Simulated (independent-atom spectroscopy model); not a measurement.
Microprobe k-ratios of HgMoO₄

Material: HgMoO₄, density 7.35 g/cm³ (from a cell in the Crystallography Open Database). Simulated microprobe data: single-scattering Monte Carlo (8000 tracks, Dirac elastic cross sections, Joy-Luo stopping), k-ratios against notional pure-element standards, absorption on the way out, no fluorescence or Coster-Kronig feeding. H to Be give no line. Absorption of lines under 1 keV comes from tables that are poor there, so their k-ratios are uncertain by tens of per cent; lines near an edge of the matrix are ill-defined too.

Input settings:

```yaml
task: "epma"
elements: ["Hg", "Mo", "O"]
counts: [1, 1, 4]
density: 7.35   # g/cm^3
beam_energy: 5.0   # keV
take_off_angle: 40   # deg
```

Beam 5 keV at normal incidence, take-off angle 40°.

```tsv
line	mass share (%)	k-ratio	k / mass fraction	escaping fraction	mean depth (nm)
Hg Mα	55.6	0.441	0.79	0.97	34
Mo Lα	26.6	0.269	1.01	0.97	32
O Kα	17.8	0.181	1.02	0.62	46
```

Run: 0.86 s of CPU time on 1 thread of Intel(R) Xeon(R) Processor @ 2.60GHz (shared host), peak memory 0.87 GiB. The time includes the standards where they had not yet been cached.
